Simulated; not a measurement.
# TaRu (Pm-3m): equation of state

Aim: energy against volume of TaRu in PBE, for its equilibrium volume and stiffness.

Everything below comes from runs of the program. Logs are shortened: lines on timing, memory, paths and dates and some standing lists are left out, and cuts for length are marked.

### Step 1. The crystal as given

Symmetry: Pm-3m, No. 221, cubic system. The conventional cell has a = 3.187 Å, b = 3.187 Å, c = 3.187 Å, α = 90.00°, β = 90.00°, γ = 90.00°. Ta (site symmetry m-3m) has 8 Ru at 2.76 Å as nearest neighbours. Ru (site symmetry m-3m) has 8 Ta at 2.76 Å as nearest neighbours.

### Step 2. Equation of state, PBE

Potentials or basis: all-electron LAPW, scalar-relativistic.

No new run: the results of the series are fitted here.

What came out:

| Quantity | Value |
| --- | --- |
| Equilibrium volume | 16.01 Å³/atom |
| Bulk modulus | 250 GPa |
| Pressure derivative of the bulk modulus | 4.3 |

Energy against volume, from the lowest point:
```tsv
volume (Å³/atom)	energy (meV/atom)
15.214	32.79
15.538	10.41
15.861	0.00
16.185	0.33
16.509	10.29
16.833	28.91
17.156	55.30
```

Spin-orbit coupling is left out, which matters for the levels of Ta.

Timing: the PBE equation of state behind this (2 atoms in its input) took 2.8 min on one thread of Arm Neoverse V1. The host was shared, and the program was a development build.
